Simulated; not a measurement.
## Mn2InSbPd4, space group R-3m: a conversion between chain and input file, step by step

Program: an electronic-structure code, Python API.

The script reads `mn2insbpd4.yaml`:
```yaml
crystal:
  lattice:
    - [2.279449, 1.316041, 7.432318]
    - [-2.279449, 1.316041, 7.432318]
    - [0.0, -2.632081, 7.432318]
  atoms:
    - { symbol: Mn, position: [0.748621, 0.748621, 0.748621], spin: 4.0 }
    - { symbol: Mn, position: [0.251379, 0.251379, 0.251379], spin: 4.0 }
    - { symbol: In, position: [0.0, 0.0, 0.0] }
    - { symbol: Sb, position: [0.5, 0.5, 0.5] }
    - { symbol: Pd, position: [0.375352, 0.375352, 0.375352] }
    - { symbol: Pd, position: [0.874947, 0.874947, 0.874947] }
    - { symbol: Pd, position: [0.125053, 0.125053, 0.125053] }
    - { symbol: Pd, position: [0.624648, 0.624648, 0.624648] }
magnetization:
  spin_polarized: true
kpoints:
  mp_grid: { kspacing: 0.3 }
hamiltonian:
  xc: pbesol
scf:
  occupations: { method: cold, width: 0.1 }
basis:
  ecutwfc: 510
output:
  forces: true
relax:
  f_tol: 0.02
  cell: {}
```

At the Python prompt:
```pycon
>>> import dft
>>> setup = dft.Calculation.from_yaml('mn2insbpd4.yaml')
>>> print(setup.to_python())
(
    az.Lattice.of(((2.279449, 1.316041, 7.432318), (-2.279449, 1.316041, 7.432318), (0.0, -2.632081, 7.432318)))
    .atom("Mn", (0.748621, 0.748621, 0.748621), moment=4.0)
    .atom("Mn", (0.251379, 0.251379, 0.251379), moment=4.0)
    .atom("In", (0.0, 0.0, 0.0))
    .atom("Sb", (0.5, 0.5, 0.5))
    .atom("Pd", (0.375352, 0.375352, 0.375352))
    .atom("Pd", (0.874947, 0.874947, 0.874947))
    .atom("Pd", (0.125053, 0.125053, 0.125053))
    .atom("Pd", (0.624648, 0.624648, 0.624648))
    .calculation()
    .basis(cutoff=510.0)
    .kpoints(spacing=0.3)
    .functional("pbesol")
    .spin("collinear")
    .occupations(method="cold", width=0.1)
    .relax(force_tolerance=0.02, cell=True)
    .forces()
)
```

The input is only written out: it wasn't run, and its settings aren't tested. The structure comes from a database and needn't be a stable phase.

The run behind this (8 atoms in its input) took 0.4 s (wall time) on one thread of Arm Neoverse V1. The host was shared, and the program was a development build.
